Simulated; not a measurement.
Single points with PBEsol, PAW, spin-restricted, at the geometries given.

Problem. Which of them gave these results: no gap, pressure -10.9 GPa, largest force 0.00 eV/Å, largest positive Bader charge +1.59 e?
A.
ZnPtF6 (420 eV, 6×6×6 mesh on the cell that ran, as a rule the primitive one, gaussian 0.1416 eV)
Space group R-3:H (No. 148). a = 5.004 Å, b = 5.004 Å, c = 13.886 Å, α = 90.00°, β = 90.00°, γ = 120.00°
```tsv
atom	site	symmetry	x	y	z
Pt	3a	-3.	0.0000	0.0000	0.0000
F	18f	1	0.2710	0.9520	0.0850
Zn	3b	-3.	0.3333	0.6667	0.1667
```
B.
ScPd3 (420 eV, 8×8×8 mesh on the cell that ran, as a rule the primitive one, fermi-dirac 0.1 eV)
```
Pd Sc
1.0
     4.04676    0.00000    0.00000
     0.00000    4.04676    0.00000
     0.00000    0.00000    4.04676
Pd Sc
3 1
Direct
  0.00000 0.50000 0.50000
  0.50000 0.00000 0.50000
  0.50000 0.50000 0.00000
  0.00000 0.00000 0.00000
```
C.
K4BeAs2 (420 eV, 6×6×6 mesh on the cell that ran, as a rule the primitive one, fermi-dirac 0.1 eV)
Space group R-3m:H (No. 166). a = 5.718 Å, b = 5.718 Å, c = 25.716 Å, α = 90.00°, β = 90.00°, γ = 120.00°
```tsv
atom	site	symmetry	x	y	z
As	6c	3m	0.0000	0.0000	0.0788
K	6c	3m	0.3333	0.6667	0.0433
K	6c	3m	0.0000	0.0000	0.2086
Be	3a	-3m	0.0000	0.0000	0.0000
```

Solution. B. The others gave ZnPtF6: gap 2.18 eV, 9.5 GPa; K4BeAs2: gap 0.82 eV, -0.1 GPa.

Origins: ZnPtF6, a database entry at a rescaled volume; ScPd3, a known structure type with other elements, at an estimated volume; K4BeAs2, a known structure type with other elements, at an estimated volume. Caveats for one or more cells: no spin-orbit coupling, which can shift this gap by tenths of an eV.

Time and hardware: 3 timed runs behind this (inputs of 4 to 8 atoms) took 31 s to 2.2 min of wall time each, on one thread (processor not recorded). Launch command of the longest: `dft run input.yaml --threads 1 --pin off --max-ram 2560MiB --backend cpu --events-out ev --progress --plain --runs-dir out`. The program was a development build.
